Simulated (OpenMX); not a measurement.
TlCl under changes of volume

One of the cells (28.179 Å³/atom); the others are scaled copies at fixed shape and fractional positions:

```
Tl Cl
1.0
     3.83400    0.00000    0.00000
     0.00000    3.83400    0.00000
     0.00000    0.00000    3.83400
Tl Cl
1 1
Direct
  0.00000 0.00000 0.00000
  0.50000 0.50000 0.50000
```

- Program: OpenMX 3.8.5
- Functional: PBE
- Potentials or basis: OpenMX 2013 PBE set, Tl8.0-s3p2d2, Cl7.0-s2p2d1, fixed grid of 50 × 50 × 50 points
- k mesh: 7 × 7 × 7
- Occupations: fermi-dirac, width 0.05 eV
- Spin: no spin polarisation

```tsv
volume (Å³/atom)	energy over the lowest point (meV/atom)	gap on the mesh (eV)
26.488	42.41	2.64
27.052	29.49	2.65
27.615	19.25	2.67
28.179	?	?
28.743	5.78	2.70
29.306	2.05	2.72
29.870	0.00	2.73
```

What does the run at 28.179 Å³/atom give?

Energy over the lowest point 11.46 meV/atom; gap on the mesh 2.69 eV.

Worked out: A Birch-Murnaghan fit of order 3 (a polynomial in V^(-2/3)) to the other rows has its minimum at 30.35 Å³/atom, just outside them, with B0 = V·E''(V) = 21 GPa and B' = 5.1. It gives 11.45 meV/atom at 28.179 Å³/atom, against the run's 11.46. A straight line through the other rows of the gap, of slope 0.785 eV per unit of ln V (its deformation potential), gives 2.69 eV, against the run's 2.69.

Energies are extrapolated to zero smearing.

Caveats: the basis has few d functions beyond the semicore shells, which can make volumes several per cent too large; spin-orbit coupling is left out, which as a rule narrows the gap of such compounds by several tenths of an eV; an odd mesh through Γ misses points on the zone boundary, where band edges often lie; the basis of atomic orbitals isn't converged, which shifts pressures, moduli and gaps.

Run times: 7 timed runs behind this (PBE single point; inputs of 2 atoms) took 59 to 76 s of wall time each (median 63 s), on one thread of Arm Neoverse V1. Launch command: `openmx TlCl.dat -nt 1 > TlCl.std`. The hosts were shared with other jobs.
